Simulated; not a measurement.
# K$_{2}$S: O interstitial

The calculation used DFT PBE, scalar-relativistic, plane waves, PAW. Run with 420 eV cutoff, 2×2×2 k-mesh, shifted by half a step, Gaussian smearing of 0.01 eV, collinear spin in charge -1 alone.

Host crystal, relaxed:

```yaml
crystal:
  lattice:
    - [0.00000, 3.73104, 3.73104]
    - [3.73104, 0.00000, 3.73104]
    - [3.73104, 3.73104, 0.00000]
  atoms:
    - { symbol: K, position: [0.75000, 0.75000, 0.75000] }
    - { symbol: K, position: [0.25000, 0.25000, 0.25000] }
    - { symbol: S, position: [0.00000, 0.00000, 0.00000] }
```

Supercell of 48 atoms, rows in host cell vectors: 1 1 1; 1 -3 1; 1 1 -3. Atoms relax at the host's cell, keeping the symmetry that the supercell leaves at the site. The cell is small, so energies carry finite-size errors of tenths of an eV. The host's Kohn–Sham gap is 2.32 eV.

Defect: O interstitial, charge 0.

Command:

```bash
dft run input.yaml --threads 4 --pin off --max-ram 6144MiB --backend cpu --events-out ev --progress --plain --runs-dir out
```

The input:

```yaml
crystal:
  lattice:
    - [7.4620771295, 7.4620771295, 7.4620771295]
    - [-7.4620771295, 7.4620771295, -7.4620771295]
    - [-7.4620771295, -7.4620771295, 7.4620771295]
  atoms:
    - { symbol: K, position: [0.75, 0.0, 0.0] }
    - { symbol: K, position: [0.75, 0.75, 0.25] }
    - { symbol: K, position: [0.0, 0.75, 0.0] }
    - { symbol: K, position: [0.75, 0.5, 0.5] }
    - { symbol: K, position: [0.0, 0.5, 0.25] }
    - { symbol: K, position: [0.25, 0.5, 0.0] }
    - { symbol: K, position: [0.75, 0.25, 0.75] }
    - { symbol: K, position: [0.0, 0.25, 0.5] }
    - { symbol: K, position: [0.25, 0.25, 0.25] }
    - { symbol: K, position: [0.5, 0.25, 0.0] }
    - { symbol: K, position: [0.0, 0.0, 0.75] }
    - { symbol: K, position: [0.25, 0.0, 0.5] }
    - { symbol: K, position: [0.5, 0.0, 0.25] }
    - { symbol: K, position: [0.25, 0.75, 0.75] }
    - { symbol: K, position: [0.5, 0.75, 0.5] }
    - { symbol: K, position: [0.5, 0.5, 0.75] }
    - { symbol: K, position: [0.25, 0.0, 0.0] }
    - { symbol: K, position: [0.25, 0.75, 0.25] }
    - { symbol: K, position: [0.5, 0.75, 0.0] }
    - { symbol: K, position: [0.25, 0.5, 0.5] }
    - { symbol: K, position: [0.5, 0.5, 0.25] }
    - { symbol: K, position: [0.75, 0.5, 0.0] }
    - { symbol: K, position: [0.25, 0.25, 0.75] }
    - { symbol: K, position: [0.5, 0.25, 0.5] }
    - { symbol: K, position: [0.75, 0.25, 0.25] }
    - { symbol: K, position: [0.0, 0.25, 0.0] }
    - { symbol: K, position: [0.5, 0.0, 0.75] }
    - { symbol: K, position: [0.75, 0.0, 0.5] }
    - { symbol: K, position: [0.0, 0.0, 0.25] }
    - { symbol: K, position: [0.75, 0.75, 0.75] }
    - { symbol: K, position: [0.0, 0.75, 0.5] }
    - { symbol: K, position: [0.0, 0.5, 0.75] }
    - { symbol: S, position: [0.5, 0.75, 0.75] }
    - { symbol: S, position: [0.5, 0.5, 0.0] }
    - { symbol: S, position: [0.75, 0.5, 0.75] }
    - { symbol: S, position: [0.5, 0.25, 0.25] }
    - { symbol: S, position: [0.75, 0.25, 0.0] }
    - { symbol: S, position: [0.0, 0.25, 0.75] }
    - { symbol: S, position: [0.5, 0.0, 0.5] }
    - { symbol: S, position: [0.75, 0.0, 0.25] }
    - { symbol: S, position: [0.0, 0.0, 0.0] }
    - { symbol: S, position: [0.25, 0.0, 0.75] }
    - { symbol: S, position: [0.75, 0.75, 0.5] }
    - { symbol: S, position: [0.0, 0.75, 0.25] }
    - { symbol: S, position: [0.25, 0.75, 0.0] }
    - { symbol: S, position: [0.0, 0.5, 0.5] }
    - { symbol: S, position: [0.25, 0.5, 0.25] }
    - { symbol: S, position: [0.25, 0.25, 0.5] }
    - { symbol: O, position: [0.5, 0.0, 0.0] }
  host:
    lattice:
      - [0.0, 3.7310385647, 3.7310385647]
      - [3.7310385647, 0.0, 3.7310385647]
      - [3.7310385647, 3.7310385647, 0.0]
    atoms:
      - { symbol: K, position: [0.75, 0.75, 0.75] }
      - { symbol: K, position: [0.25, 0.25, 0.25] }
      - { symbol: S, position: [0.0, 0.0, 0.0] }
basis:
  ecutwfc: 420
  xc_grid: 2
kpoints:
  mp_grid: { grid: [2, 2, 2], shift: [0.5, 0.5, 0.5] }
hamiltonian:
  xc: pbe
scf:
  occupations: { method: gaussian, width: 0.01 }
output:
  forces: true
  stress: false
  eigenvalues: true
  charged_corrections:
    defect_position: [0.5, 0.0, 0.0]
    epsilon: [[6.3831, 0.0, 0.0], [0.0, 6.3831, 0.0], [0.0, 0.0, 6.3831]]
  write_density: true
  write_potential: true
  elf: true
  volumetric_format: npy
relax:
  adjacent_minimum: "off"
  f_tol: 0.025
  max_steps: 45
```

From the output:

```
Warning: RAYON_NUM_THREADS=4 ignored (pool sized by the plan → 4); use --threads N
Crystal: 49 atoms, lattice volume = 1662.031 Å³
Basis set: ecut = 420 eV, 32421 PW (Γ), exchange–correlation on 180×180×180 points (8 copies of the dense FFT grid, shifted against one another)
Bands: 244, of which v1, the nominal top of the filled ones, is band 195 counted from 1 (194 counted from 0)
Symmetry: 48 space group operations
Space group: Im-3m (ITA 229), of the structure as read, at distance tolerance 1.2e-4 Å
k-points: 2 of 8
relax step   1: F+E_penalty+E_count = -64256.66663131 eV  Δ(F+E_penalty+E_count) = +0.000e0 eV  max|allowed force component| = 3.547e-1 eV/Å  Δτ_max = 0.0000 Å
relax step   2: F+E_penalty+E_count = -64257.13847186 eV  Δ(F+E_penalty+E_count) = -4.718e-1 eV  max|allowed force component| = 1.040e-1 eV/Å  Δτ_max = 0.1407 Å
relax step   3: F+E_penalty+E_count = -64257.21239136 eV  Δ(F+E_penalty+E_count) = -7.392e-2 eV  max|allowed force component| = 2.167e-2 eV/Å  Δτ_max = 0.0869 Å
relax step   4: F+E_penalty+E_count = -64257.21239163 eV  Δ(F+E_penalty+E_count) = -2.727e-7 eV  max|allowed force component| = 2.169e-2 eV/Å  Δτ_max = 0.0000 Å
SCF converged after 8 iterations
Free energy (F): -64257.212392 eV
E sigma→0 (E₀):  -64257.204682 eV
Fermi energy:    2.488537 eV
```

The relaxation gained 0.55 eV in 4 steps. The run took 2.3 min on 4 threads of Arm Neoverse V1, with other jobs on the host, peak memory 3.9 GiB.